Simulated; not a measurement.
# GaBi (F-43m): equation of state with a fit from a Python script

Aim: an equation of state with a fit, for GaBi (F-43m), run from a script.

Computed with the Python package of the program. Level of theory: DFT PBEsol, plane waves, PAW.

## 1. Starting point

It takes space group F-43m (No. 216, cubic). Conventional cell: a = 6.365 Å, b = 6.365 Å, c = 6.365 Å, α = 90.00°, β = 90.00°, γ = 90.00°. Ga (site symmetry -43m) has 4 Bi at 2.76 Å as nearest neighbours. Bi (site symmetry -43m) has 4 Ga at 2.76 Å as nearest neighbours.

No structure file is read: the coordinates are typed or built in the script.

## 2. The code

run_eos.py reads:

```python
import warnings

import dft as az
import numpy as np
from scipy.optimize import curve_fit

VECTORS = np.array([
    [0.0, 3.182664, 3.182664],
    [3.182664, 0.0, 3.182664],
    [3.182664, 3.182664, 0.0],
])
SITES = [
    ("Ga", (0.25, 0.25, 0.25)),
    ("Bi", (0.0, 0.0, 0.0)),
]


def crystal_on(cell):
    crystal = az.Crystal(lattice=az.Lattice.of(cell))
    for symbol, position in SITES:
        crystal = crystal.atom(symbol, position)
    return crystal

def vinet(v, e0, v0, b0, b1):
    eta = (v / v0) ** (1 / 3)
    return e0 + 2 * b0 * v0 / (b1 - 1) ** 2 * (2 - (5 + 3 * b1 * (eta - 1) - 3 * eta) * np.exp(-1.5 * (b1 - 1) * (eta - 1)))

warnings.simplefilter("ignore", az.DeckWarning)

volumes, energies = [], []
for scale in np.linspace(0.9, 1.1, 9):
    cell = VECTORS * scale ** (1 / 3)
    calculation = crystal_on(cell).calculation()
    calculation = calculation.functional("pbesol")
    calculation = calculation.basis(31 * az.Ry)
    calculation = calculation.occupations(az.OccupationsMethod.METHFESSEL_PAXTON)
    calculation = calculation.kpoints(6, 6, 6)
    rep = calculation.run(threads=1).report
    volumes.append(abs(np.linalg.det(cell)) / len(SITES))
    energies.append(rep["free_energy_ev"] / len(SITES))
    print(f"V = {volumes[-1]:8.4f} A^3/atom  F = {energies[-1]:.5f} eV/atom")

guess = (min(energies), volumes[int(np.argmin(energies))], 0.5, 4.5)
(e0, v0, b0, b1), _ = curve_fit(vinet, np.array(volumes), np.array(energies), p0=guess, maxfev=20000)
print(f"Vinet fit: V0 = {v0:.4f} A^3/atom, B0 = {160.21766 * b0:.1f} GPa, B1 = {b1:.2f}")
print("largest residual", round(1000 * float(np.abs(vinet(np.array(volumes), e0, v0, b0, b1) - energies).max()), 3), "meV/atom")
```

## 3. What the engine is handed

The package turns the script's settings into the engine's input (first run):

```yaml
crystal:
  lattice:
    - [0.0, 3.0728283067664917, 3.0728283067664917]
    - [3.0728283067664917, 0.0, 3.0728283067664917]
    - [3.0728283067664917, 3.0728283067664917, 0.0]
  atoms:
    - { symbol: Ga, position: [0.25, 0.25, 0.25] }
    - { symbol: Bi, position: [0.0, 0.0, 0.0] }
basis:
  ecutwfc: 421.77648681281397
kpoints:
  mp_grid:
    grid: [6, 6, 6]
hamiltonian:
  xc: pbesol
scf:
  occupations:
    method: methfessel_paxton
```

## 4. The run

Started as:

```console
$ python run_eos.py
```

The program printed:

```text
V =  29.0145 A^3/atom  F = -7992.49243 eV/atom
V =  29.8204 A^3/atom  F = -7992.51173 eV/atom
V =  30.6264 A^3/atom  F = -7992.52361 eV/atom
V =  31.4324 A^3/atom  F = -7992.52909 eV/atom
V =  32.2383 A^3/atom  F = -7992.52896 eV/atom
V =  33.0443 A^3/atom  F = -7992.52400 eV/atom
V =  33.8502 A^3/atom  F = -7992.51490 eV/atom
V =  34.6562 A^3/atom  F = -7992.50227 eV/atom
V =  35.4621 A^3/atom  F = -7992.48658 eV/atom
Vinet fit: V0 = 31.8106 A^3/atom, B0 = 40.7 GPa, B1 = 4.79
largest residual 0.024 meV/atom
```

It took 16 s on 1 thread, shared host.

## 5. What changed from run to run

The engine's inputs for some of the other runs:

Run 2, against run 1:

```diff
@@ -3,3 +3,3 @@
-    - [0.0, 3.0728283067664917, 3.0728283067664917]
-    - [3.0728283067664917, 0.0, 3.0728283067664917]
-    - [3.0728283067664917, 3.0728283067664917, 0.0]
+    - [0.0, 3.101020966949325, 3.101020966949325]
+    - [3.101020966949325, 0.0, 3.101020966949325]
+    - [3.101020966949325, 3.101020966949325, 0.0]
```

Run 6, against run 1:

```diff
@@ -3,3 +3,3 @@
-    - [0.0, 3.0728283067664917, 3.0728283067664917]
-    - [3.0728283067664917, 0.0, 3.0728283067664917]
-    - [3.0728283067664917, 3.0728283067664917, 0.0]
+    - [0.0, 3.2089682011241765, 3.2089682011241765]
+    - [3.2089682011241765, 0.0, 3.2089682011241765]
+    - [3.2089682011241765, 3.2089682011241765, 0.0]
```

Run 8, against run 1:

```diff
@@ -3,3 +3,3 @@
-    - [0.0, 3.0728283067664917, 3.0728283067664917]
-    - [3.0728283067664917, 0.0, 3.0728283067664917]
-    - [3.0728283067664917, 3.0728283067664917, 0.0]
+    - [0.0, 3.2603203881705816, 3.2603203881705816]
+    - [3.2603203881705816, 0.0, 3.2603203881705816]
+    - [3.2603203881705816, 3.2603203881705816, 0.0]
```

Lines on the test bed's own set-up are left out of the output.

## 6. Run by run

From the records of these 9 runs:

```tsv
run	volume (Å³/atom)	energy from run 4 (meV/atom)	SCF cycles	CPU time (s)
1	29.014	36.66	6	1.4
2	29.820	17.36	6	1.5
3	30.626	5.48	6	1.6
4	31.432	0.00	6	1.2
5	32.238	0.13	6	1.2
6	33.044	5.09	6	1.8
7	33.850	14.19	6	1.5
8	34.656	26.82	6	1.1
9	35.462	42.50	6	1.1
```

Energies are free energies F = E - TS of the smeared occupations. 

## 7. Summary of results

| quantity | value |
| --- | --- |
| runs compared | 9 |
| range of energy | 42.50 meV/atom |
| lowest point, volume (Å³/atom) | 31.432 |
| equilibrium volume (fit) | 31.81 Å³/atom |
| bulk modulus (fit) | 41 GPa |

A third-order Birch-Murnaghan fit through the 9 points (the script's own form differs a little) has its minimum at 31.81 Å³ an atom, 1.3 % below the typed cell, with a bulk modulus of 41 GPa and dB/dP = 4.8. From that minimum the energy rises by 37.2 meV an atom on the compressed side and 43.1 meV on the expanded side. Caveats:
- For a metal this k-point mesh is coarse: on a finer one energies can move by several to tens of meV an atom and pressures by half a GPa or more, differences at one mesh by less.
- Spin-orbit coupling, which matters for elements this heavy, is left out.
- The structure comes from a database of computed cells and needn't be a stable or known phase.
